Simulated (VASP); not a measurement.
# AgI (Fm-3m) in VASP: further runs, part 2 of 2

VASP 6.6.1. The steps go on from the part before.

## (3) Electric field gradients, LDA (volume scaled by 0.9405, PAW files)

INCAR reads:

```
PREC = Accurate ; ENCUT = 520
EDIFF = 1E-8 ; ISMEAR = -1
SIGMA = 0.03 ; LREAL = F
LASPH = T ; NELM = 60
ALGO = Fast ; ISIF = 2
LWAVE = F ; LCHARG = F
LEFG = T ; NBANDS = 16
```

KPOINTS reads:

```
regular mesh
0
Gamma
  9 9 9
```

POSCAR reads:

```
AgI
1.0
    0.0000000000      3.0220689902      3.0220689902
    3.0220689902      0.0000000000      3.0220689902
    3.0220689902      3.0220689902      0.0000000000
Ag I
1 1
Direct
    0.0000000000      0.0000000000      0.0000000000
    0.5000000000      0.5000000000      0.5000000000
```

Potentials or basis: VASP PAW LDA potentials, release 64 (Ag, I).

Launch:

```console
$ cat potpaw_LDA.64/Ag/POTCAR potpaw_LDA.64/I/POTCAR > POTCAR
$ mpirun -np 1 vasp_std > vasp.out
```

OUTCAR:

```text
PREC = Accurate
   ENCUT = 520
   EDIFF = 1E-8
   ISMEAR = -1
   LREAL = F
   LASPH = T
   NELM = 60
   ISIF = 2

 ion  position               nearest neighbor table
   1  0.000  0.000  0.000-   2 3.02   2 3.02   2 3.02   2 3.02   2 3.02   2 3.02
   2  0.500  0.500  0.500-   1 3.02   1 3.02   1 3.02   1 3.02   1 3.02   1 3.02

  LATTYP: Found a face centered cubic cell.
 ALAT       =     6.0441379804

  Lattice vectors:

 A1 = (   0.0000000000,   3.0220689902,   3.0220689902)
 A2 = (   3.0220689902,   0.0000000000,   3.0220689902)
 A3 = (   3.0220689902,   3.0220689902,   0.0000000000)

Analysis of symmetry for initial positions (statically):
=====================================================================
 Subroutine PRICEL returns:
 Original cell was already a primitive cell.

 Routine SETGRP: Setting up the symmetry group for a
 face centered cubic supercell.

 Subroutine GETGRP returns: Found 48 space group operations
 (whereof 48 operations were pure point group operations)
 out of a pool of 48 trial point group operations.

The static configuration has the point symmetry O_h .

Analysis of symmetry for dynamics (positions and initial velocities):
=====================================================================
 Subroutine PRICEL returns:
 Original cell was already a primitive cell.

 Routine SETGRP: Setting up the symmetry group for a
 face centered cubic supercell.

 Subroutine GETGRP returns: Found 48 space group operations
 (whereof 48 operations were pure point group operations)
 out of a pool of 48 trial point group operations.

The dynamic configuration has the point symmetry O_h .

 Subroutine INISYM returns: Found 48 space group operations
 (whereof 48 operations are pure point group operations),
 and found     1 'primitive' translations

----------------------------------------------------------------------------------------

                                     Primitive cell

  volume of cell :      55.2005

  direct lattice vectors                    reciprocal lattice vectors
     0.000000000  3.022068990  3.022068990    -0.165449565  0.165449565  0.165449565
     3.022068990  0.000000000  3.022068990     0.165449565 -0.165449565  0.165449565
     3.022068990  3.022068990  0.000000000     0.165449565  0.165449565 -0.165449565

  length of vectors
     4.273850952  4.273850952  4.273850952     0.286567053  0.286567053  0.286567053

  position of ions in fractional coordinates (direct lattice)
     0.000000000  0.000000000  0.000000000
     0.500000000  0.500000000  0.500000000

  ion indices of the primitive-cell ions
   primitive index   ion index
                 1           1
                 2           2

----------------------------------------------------------------------------------------

 KPOINTS: regular mesh

Automatic generation of k-mesh.
 Grid dimensions read from file:
 generate k-points for:    9    9    9

 Generating k-lattice:

  Cartesian coordinates                     Fractional coordinates (reciprocal lattice)
[... 66 lines left out ...]
   ISIF   =      2    stress and relaxation
   ISYM   =      2    0-nonsym 1-usesym 2-fastsym
   POTIM  = 0.5000    time-step for ionic-motion
   TEBEG  =    0.0;   TEEND  =   0.0 temperature during run
   PSTRESS=    0.0 pullay stress
   NELECT =      18.0000    total number of electrons
   NUPDOWN=      -1.0000    fix difference up-down
   EMIN   =  10.00;   EMAX   =-10.00  energy-range for DOS
   EFERMI =   0.00;   METHOD = LEGACY
   ISMEAR =    -1;   SIGMA  =   0.03  broadening in eV -4-tet -1-fermi 0-gaus
   EFERMI_NEDOS =   21; number of points for ismear=-14 and -15
   IALGO  =     68    algorithm
   IMIX   =      4    mixing-type and parameters
     AMIX     =   0.40;   BMIX     =  1.00
     AMIX_MAG =   1.60;   BMIX_MAG =  1.00
  volume/ion in A,a.u.               =      27.60       186.26
  Fermi-wavevector in a.u.,A,eV,Ry     =   1.126812  2.129365 17.275376  1.269704
  Thomas-Fermi vector in A             =   2.263495
   LORBIT       =      0    0 simple, 1 ext, 2 COOP (PROOUT), +10 PAW based schemes
   GGA     = CA    functional components
   LHFCALC =     F    Hartree Fock is set to
   AEXX    =    0.0000 exact exchange contribution
   IVDW    =     0    specifies the selected vdW correction
   LEPSILON=     F    determine dielectric tensor
   LRPA    =     F    only Hartree local field effects (RPA)
 non-spin polarized calculation
 RMM-DIIS sequential band-by-band and
  energy-cutoff  :      520.00
  volume of cell :       55.20
 maximum number of plane-waves:      1499
   NGX = 15   NGY = 15   NGZ = 15

 number of electron      17.9999996 magnetization

 Free energy of the ion-electron system (eV)
  ---------------------------------------------------
  ext. energy  EPLUGINS =         0.00000000
  ---------------------------------------------------
  free energy    TOTEN  =        -6.00711030 eV

  energy without entropy =       -6.00710695  energy(sigma->0) =       -6.00710862

 E-fermi :   5.3964     XC(G=0): -10.0809

 val. band max:        5.0959242182   @ k =  -0.3333   0.1111   0.0000
 cond. band min:       5.6362251255   @ k =   0.4444   0.4444   0.0000
 fundamental gap:      0.5403009073
 Fermi energy:         5.3963570007

 k-point     1 :       0.0000    0.0000    0.0000
  band No.  band energies     occupation
      1      -8.0819      2.00000
      2       1.6971      2.00000
      3       1.6971      2.00000
      4       1.7438      2.00000
      5       1.7438      2.00000
      6       1.7438      2.00000
[... 433 lines left out ...]
      3       1.5321      2.00000
      4       1.8213      2.00000
      5       2.0056      2.00000
      6       2.0056      2.00000
[... 8 lines left out ...]
     15      18.0237      0.00000
     16      18.3905      0.00000

 [... further k-points ...]
[... 5 lines left out ...]
  --------------------------------------------------------------------------------------
  -------------------------------------------------------------------------------------
  Total       -1.1398130     -1.1398130     -1.1398130      0.0000000     -0.0000000     -0.0000000
  in kB      -33.0827095    -33.0827095    -33.0827095      0.0000000     -0.0000000     -0.0000000
  external PRESSURE =     -33.0827095 kB  Pullay stress =       0.0000000 kB

 VOLUME and BASIS-vectors are now :
 -----------------------------------------------------------------------------
  energy-cutoff  :      520.00
  volume of cell :       55.20
      direct lattice vectors                 reciprocal lattice vectors
     0.000000000  3.022068990  3.022068990    -0.165449565  0.165449565  0.165449565
     3.022068990  0.000000000  3.022068990     0.165449565 -0.165449565  0.165449565
     3.022068990  3.022068990  0.000000000     0.165449565  0.165449565 -0.165449565

 POSITION                                       TOTAL-FORCE (eV/Angst)
 -----------------------------------------------------------------------------------
      0.00000      0.00000      0.00000         0.000000      0.000000     -0.000000
      3.02207      3.02207      3.02207        -0.000000      0.000000      0.000000
 -----------------------------------------------------------------------------------
    total drift:                                0.000000     -0.000000     -0.000000

  FREE ENERGIE OF THE ION-ELECTRON SYSTEM (eV)
  ---------------------------------------------------
  free  energy   TOTEN  =        -6.0071102981 eV

  energy  without entropy=       -6.0071069462  energy(sigma->0) =       -6.00710862

 Electric field gradients (V/A^2)
---------------------------------------------------------------------
 ion       V_xx      V_yy      V_zz      V_xy      V_xz      V_yz
---------------------------------------------------------------------
   1       0.000    -0.000     0.000     0.001     0.001     0.001
   2      -0.000     0.000     0.000     0.000     0.000     0.000
---------------------------------------------------------------------

 Electric field gradients after diagonalization (V/A^2)
 (convention: |V_zz| > |V_xx| > |V_yy|)
----------------------------------------------------------------------
 ion       V_xx      V_yy      V_zz     asymmetry (V_yy - V_xx)/ V_zz
----------------------------------------------------------------------
   1      -0.001    -0.001     0.002       0.000
   2      -0.000    -0.000     0.001       0.000
----------------------------------------------------------------------

           NMR quadrupolar parameters

 Cq : quadrupolar parameter    Cq=e*Q*V_zz/h
 eta: asymmetry parameters     (V_yy - V_xx)/ V_zz
 Q  : nuclear electric quadrupole moment in mb (millibarn)
----------------------------------------------------------------------
 ion       Cq(MHz)       eta       Q (mb)
----------------------------------------------------------------------
   1       0.000       0.000       1.000
   2       0.000       0.000       1.000
----------------------------------------------------------------------
```

OSZICAR:

```text
N       E                     dE             d eps       ncg     rms          rms(c)
DAV:   1     0.902451864051E+02    0.90245E+02   -0.79609E+03  1128   0.975E+02
DAV:   2    -0.299606641848E+01   -0.93241E+02   -0.86520E+02  1376   0.199E+02
DAV:   3    -0.607413913695E+01   -0.30781E+01   -0.30710E+01  1352   0.380E+01
DAV:   4    -0.611163372632E+01   -0.37495E-01   -0.37493E-01  1592   0.405E+00
DAV:   5    -0.611207959788E+01   -0.44587E-03   -0.44587E-03  1440   0.346E-01    0.591E+00
RMM:   6    -0.601332411789E+01    0.98755E-01   -0.27630E-01  1123   0.346E+00    0.407E+00
RMM:   7    -0.600849885750E+01    0.48253E-02   -0.12539E-02  1163   0.577E-01    0.181E+00
RMM:   8    -0.600709274556E+01    0.14061E-02   -0.17235E-03  1246   0.320E-01    0.108E-01
RMM:   9    -0.600710376169E+01   -0.11016E-04   -0.27403E-04  1298   0.116E-01    0.544E-02
RMM:  10    -0.600711094721E+01   -0.71855E-05   -0.44055E-05  1304   0.470E-02    0.394E-02
RMM:  11    -0.600711020138E+01    0.74584E-06   -0.72543E-06  1260   0.195E-02    0.468E-03
RMM:  12    -0.600711026759E+01   -0.66219E-07   -0.13511E-06  1298   0.891E-03    0.130E-03
RMM:  13    -0.600711029279E+01   -0.25191E-07   -0.28545E-07  1327   0.430E-03    0.885E-04
RMM:  14    -0.600711029813E+01   -0.53428E-08   -0.73614E-08  1179   0.215E-03
   1 F= -.60071103E+01 E0= -.60071086E+01  d E =-.335195E-05
```

stdout:

```text
POSCAR found type information on POSCAR AgI
 POSCAR found :  2 types and       2 ions
 scaLAPACK will be used
 LDA part: xc-table for (Slater(with rela. corr.)+CA(PZ))
 , standard interpolation
 POSCAR, INCAR and KPOINTS ok, starting setup
 FFT: planning ... GRIDC
 FFT: planning ... GRID_SOFT
 FFT: planning ... GRID
 WAVECAR not read
 entering main loop
ion   1

ion   2
```

Run time: 16 s. Hardware: 1 thread of Intel Xeon 6975P-C (Granite Rapids), shared host; peak memory 0.16 GiB.

What came out:

```yaml
Free_energy: -6.0071 eV
Pressure: -3.3 GPa
Band_gap_on_the_k_mesh: 0.54 eV, indirect (least direct gap 2.26 eV)
```

Electric field gradients, principal values (V/Å²):
```tsv
atom	Vxx	Vyy	Vzz
1 Ag	-0.001	-0.001	0.002
2 I	0.000	0.000	0.001
```

Caveat: spin-orbit coupling is left out, which moves the levels of the heavy elements; an odd mesh through Γ misses points on the zone boundary, where band edges often lie.
